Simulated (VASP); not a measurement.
# Settings for Si: hyperfine tensors

Si, defect, 53 atoms in the cell. LDA, hyperfine tensors; PAW potentials Si (LDA set). VASP 6.6.1.

Wanted: isotropic part with core within 2 %; largest dipolar value within 2 %.

POSCAR:
```
Si
1.0
    0.0000000000      8.1655535595      8.1655535595
    8.1655535595      0.0000000000      8.1655535595
    8.1655535595      8.1655535595      0.0000000000
Si
53
Direct
    0.1652315792      0.1649041185      0.5030828227
    0.1652051835      0.1648061970      0.8337468990
    0.1650982505      0.5030178349      0.1649437218
    0.1663624459      0.4999169688      0.5000518997
    0.1652410211      0.5026845958      0.8335425512
    0.1652415666      0.8332964362      0.1650342186
    0.1650734350      0.8333018047      0.5030528185
    0.1664586492      0.8332185914      0.8332525610
    0.5027682243      0.1651475927      0.1654365697
    0.5004035490      0.1664495208      0.5001441671
    0.5026688831      0.1651241367      0.8337104323
    0.5004627254      0.4996523012      0.1664830479
    0.5003048950      0.4998598965      0.5001096303
    0.5005274087      0.5001221651      0.8330662131
    0.5028560773      0.8331892661      0.1652349799
[... 25 lines left out ...]
    0.5836539594      0.5834649267      0.9160132514
    0.5835219612      0.9158017016      0.2512409066
    0.5835400749      0.9159874885      0.5835617029
    0.5835050089      0.9157870881      0.9159043935
    0.8872246360      0.2597216145      0.2598207653
    0.9160217064      0.2512108282      0.5839121858
    0.9160104458      0.2512321033      0.9156734641
    0.9158409320      0.5835327762      0.2517161662
    0.9158486162      0.5835170106      0.5837237988
    0.9160019370      0.5835466659      0.9157329915
    0.9160464250      0.9151774210      0.2514967304
    0.9158643020      0.9154941989      0.5837757336
    0.9168569437      0.9163810051      0.9166729686
```

## ENCUT (eV)

| ENCUT (eV) | Isotropic part with core, largest deviation against the largest value | Largest dipolar value, largest deviation against the largest value | SCF iterations | Time (s) |
|---|---|---|---|---|
| 250 | 1.4 % | 0.62 % | 15 | 1238 |
| 350 | 2 % | 0.25 % | 15 | 1625 |
| 400 | 0.051 % | 0.12 % | 16 | 2170 |
| 450 | 0.033 % | 0.062 % | 16 | 1889 |
| 500 (reference) | 0 % | 0 % | 16 | 2439 |

Chosen: 400, the loosest value from which every tighter one stays within half of the tolerance.

## All choices together

| Input | Isotropic part with core, largest deviation against the largest value | Largest dipolar value, largest deviation against the largest value | Time (s) |
|---|---|---|---|
| defaults, on a 1 × 1 × 1 mesh (naive) | 83 % | 371 % | 347 |
| chosen settings | 0.051 % | 0.12 % | 2170 |
| reference settings throughout | 0 % | 0 % | 2439 |

The chosen settings stay within the tolerance of the reference run, but the reference itself isn't shown to be converged in: k mesh, EDIFF (eV).

The naive input against the chosen one: 1 × 1 × 1 k points instead of 2 × 2 × 2; PREC left to the program instead of Accurate; ENCUT left to the program instead of 400; EDIFF left to the program instead of 1e-7; LREAL left to the program instead of Auto; LASPH left to the program instead of yes; ISMEAR left to the program instead of 0; SIGMA left to the program instead of 0.02.

## The input

INCAR:
```
SYSTEM = Si
  GGA = CA
  PREC = Accurate
  ENCUT = 400
  EDIFF = 1E-7
  LREAL = Auto
  LASPH = .TRUE.
  ALGO = Normal
  NELM = 120
  LWAVE = .FALSE.
  LCHARG = .FALSE.
  ISMEAR = 0
  SIGMA = 0.02
  ISPIN = 2
  MAGMOM = 0 0 0 0 0 0 0 0 0 0 0 0 0 0 0 0 0 0 0 0 0 0 0 0 0 0 0.25 0 0.25 0 0 0 0.25 0 0 0 0 0 0 0 0 0 0 0 0.25 0 0 0 0 0 0 0 0
  LORBIT = 11
  NUPDOWN = 1
  NELECT = 213.0
  LHYPERFINE = .TRUE.
  NGYROMAG = -8.4655
  KPAR = 2
```

KPOINTS:
```
Automatic mesh
0
Gamma
  2 2 2
  0 0 0
```

Commands:
```
cat potpaw_LDA.64/Si/POTCAR > POTCAR
mpirun -np 4 vasp_std > vasp.out
```

The chosen input took VASP 6.6.1 2170 s on 4 cores (Intel Xeon Platinum 8259CL @ 2.50GHz (Skylake/Cascade Lake)), a shared host.
